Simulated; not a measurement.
AlIr:

```
Ir Al
1.0
     2.99455    0.00000    0.00000
     0.00000    2.99455    0.00000
     0.00000    0.00000    2.99455
Ir Al
1 1
Direct
  0.50000 0.50000 0.50000
  0.00000 0.00000 0.00000
```

The cell comes from a database or a generator and needn't be the stable form of this composition.

A run of the program on this cell left the log below. Logs are shortened: lines on timing, memory, paths and dates and some standing lists are left out, and cuts for length are marked.

```text
Warning: RAYON_NUM_THREADS=1 ignored (pool sized by the plan → 1); use --threads N
The last accepted step is kept in <dir> (removed where the run ends without a failure and the disk answers)
LAPW: plane waves up to 8.371 Å⁻¹, error target 1.0e-3 eV per atom; small_component_spin mean_spin; Al in spheres of 1.126 Å, 11 of its electrons in bands, Dirac shells []; Ir in spheres of 1.390 Å, 41 of its electrons in bands, Dirac shells [] (how accurate: hamiltonian.pseudopotentials.lapw.basis_error, Limitations)
Engine: dft, aarch64-unknown-linux-gnu
Pseudopotentials: kind: all_electron
Pseudopotential: Ir, LAPW, valence charge 41, lapw/all_electron/scalar/gaussian/Ir, Koelling and Harmon's equation, gaussian nucleus
Pseudopotential: Al, LAPW, valence charge 11, lapw/all_electron/scalar/gaussian/Al, Koelling and Harmon's equation, gaussian nucleus
Functional definition: PBEsol
  exchange = pbesol_x
  correlation = pbesol_c
Crystal: 2 atoms, lattice volume = 26.853 Å³
Basis set: ecut = 266.9586783169617 eV, 251 PW (Γ), exchange–correlation at level 2
Bands: 32, of which v1, the nominal top of the filled ones, is band 26 counted from 1 (25 counted from 0)
Symmetry: 48 space group operations
Space group: Pm-3m (ITA 221), of the structure as read, at distance tolerance 3.0e-5 Å
k-points: 35 of 729
Non-local potential: Ir, projectors of the file, none
Non-local potential: Al, projectors of the file, none
Initial density: superposition of atomic densities (chi_scale 0.1, normalization cell, long waves kept (reshape's long-wave potential 0.00 eV rms))
Initial wavefunctions: plane waves of lowest kinetic energy (no species holds an atomic orbital)
Functional: x = pbesol(κ = 0.804, μ = 0.12345679012345678), c = pbesol(β = 0.046)
iter 1 solved again at ethr=3.14e-4 eV; its pass at ethr=1.00e-1 eV (dr2=1.63e-1 eV) is discarded
SCF iter   1: F=—  HF=-491486.284777 eV  |F-HF|=—  |Δ(HF+E_count)|=         —  Δρ=2.38e-2  dr2=1.63e-1  ethr=3.14e-4  ⟨swp⟩=2.8  Hψ=7186  notcnv=0
preconditioner: auto → Resta (q_TF=auto, 3.046 Å⁻¹)  ε∞=5.3  [insulator: Δε(μ)=0.142 eV  Ē_g=11.912 eV  σ=0.050 eV  W_gap=0.53  n_scr=18 (ndim 8)  ℏωp=24.8 eV  f_vac=0.000  D(μ)=0.35/eV (n_scr^D=0)  ε∞_Penn≈5.3]
SCF iter   2: F=—  HF=-491486.208570 eV  |F-HF|=—  |Δ(HF+E_count)|=   7.62e-2  Δρ=1.69e-2  dr2=1.16e-1  ethr=3.14e-4  ⟨swp⟩=2.0  Hψ=3349  notcnv=0
[... 61 lines left out ...]
SCF iter   1: F=—  HF=-491486.057540 eV  |F-HF|=—  |Δ(HF+E_count)|=         —  Δρ=7.58e-6  dr2=1.66e-8  ethr=1.47e-10  ⟨swp⟩=6.3  Hψ=7507  notcnv=0  reapply=5
SCF iter   2: F=-491486.057540 eV  HF=-491486.057540 eV  |F-HF|=3.07e-8  |Δ(HF+E_count)|=   2.22e-8  Δρ=8.13e-6  dr2=2.79e-8  ethr=3.20e-11  ⟨swp⟩=2.0  Hψ=3157  notcnv=0
SCF 6 converged in 2 iterations: F = -491486.057540 eV  dr2 = 2.79e-8
relax step   6: F+E_penalty+E_count = -491486.05754043 eV  Δ(F+E_penalty+E_count) = -5.374e-7 eV  max|allowed force component| = 4.499e-31 eV/Å  Δτ_max = 0.0000 Å  P = +20.002 GPa  Ω = 24.899 Å³  stress off target by 1.86e-3 GPa  SCF on the basis re-selected at this cell (its energy is not comparable with the rows above)  (2 SCF iters)
basis re-selected at this cell: Δ(F+E_penalty+E_count) = -5.374e-7 eV, ΔP = -0.001 GPa vs the last step (what re-selecting the basis moved, after the strain that the cell walked since its last selection, with what the two solves' SCF thresholds leave and, on support functions, any second-order correction that the steps lacked; it is no measure of the basis error at this ecutwfc). This SCF's stress stands 1.86e-3 GPa from its target on what of the cell is left free (relax.cell.stress_tol is 5.00e-2 GPa) and its largest allowed force component is 4.50e-31 eV/Å (relax.f_tol is 5.00e-3 eV/Å): within both
SCF converged after 2 iterations
Free energy (F): -491486.057540 eV
Harris-Foulkes:  -491486.057540 eV  (|F-HF|=3.07e-8)
Internal energy: -491486.055001 eV  (E = F + TS)
E sigma→0 (E₀):  -491486.056271 eV
Entropy (-TS):   -0.002539 eV (-1.270 meV/atom)
Fermi energy:    25.354890 eV
--- Per-component energies (eV) ---
  E_band       = -3477.504761
  E_kinetic    = 555238.437487
  E_xc         = -9836.529505
  E_electrostatic = -1036887.962983  (all electrons and nuclei)
  E_smearing   = -0.002539  (= −TS)
  E_closure    = -0.000000  (closes the sum)
  E_atoms      = -491470.026104  (free atoms, spherical and without spin; not in F)
  Σ components = -491486.057540   (vs F -491486.057540, Δ=0.00e0)
  Basis errors (estimates in eV, not in F): energy 3.3e-4 per atom: plane waves 2.8e-4 (1.5e-4 summed), levels above the bands 4.6e-75, relativity 3.4e-8, radial functions 4.7e-5, core shells 4.3e-7; eigenvalues (radial functions only) 1.3e-6; not estimated: angular momenta, meshes, grids; target (lapw.basis_error) 1.0e-3; muffin-tin radii Al 1.098 Å, Ir 1.355 Å
--- Forces (eV/Å), atoms counted from 1 ---
  atom   1  Ir     0.00000000     0.00000000     0.00000000
  atom   2  Al     0.00000000     0.00000000     0.00000000
  max |Σ_I F_I| component: 9.41e-31 eV/Å
--- Stress (GPa, compression-positive) ---
       20.001856       0.000000       0.000000
        0.000000      20.001856      -0.000000
        0.000000      -0.000000      20.001856
  P = ⅓ Tr σ = 20.0019 GPa (200.019 kbar)
--- Relaxed structure (5 steps of the walk, 5 accepted, 1 SCFs on fresh bases) ---
  F+E_penalty+E_count = -491486.05754043 eV   max|allowed force component| = 4.499e-31 eV/Å   (the final SCF, on the basis selected at the relaxed cell)
  cell:  # Å, volume = 24.8990 Å³
    - [2.920073948707961, 3.510809794455898e-34, 3.871921659028505e-34]
    - [-9.328723168125675e-34, 2.920073948707961, -2.5679065925163143e-34]
    - [9.007734844061134e-34, -2.5679065925163143e-34, 2.920073948707961]
  atoms:
    - { symbol: Ir, position: [0.5, 0.5, 0.5] }
    - { symbol: Al, position: [-2.1974086209585912e-34, 5.3595332218503736e-36, 3.23695078817286e-49] }
```

Question: What input gives this log?

Answer: Relaxation of cell and atoms with PBEsol, no spin polarisation. The files as run (others can give the same):

input.yaml
```yaml
crystal:
  lattice:
    - [2.99455485, 0.0, 0.0]
    - [0.0, 2.99455485, 0.0]
    - [0.0, 0.0, 2.99455485]
  atoms:
    - { symbol: Ir, position: [0.5, 0.5, 0.5] }
    - { symbol: Al, position: [0.0, 0.0, 0.0] }
kpoints:
  mp_grid: { grid: [9, 9, 9] }
scf:
  occupations: { method: fermi_dirac, width: 0.05 }
hamiltonian:
  xc: pbesol
  pseudopotentials: { kind: all_electron, lapw: { basis_error: 0.001 } }
output:
  forces: true
  stress: true
relax:
  f_tol: 0.005
  max_steps: 60
  cell: { p_target: 20 }
```

Potentials or basis: all-electron LAPW, scalar-relativistic.
Run with:
```bash
$ dft run input.yaml --threads 1 --pin off --max-ram 3072MiB --backend cpu --events-out ev --progress --plain --runs-dir out
```

Timing: the PBEsol cell relaxation behind this (2 atoms in its input) took 39 s of wall time on one thread of Arm Neoverse V1, with a peak memory of 0.32 GiB. The host was shared with other jobs. The program was a development build.
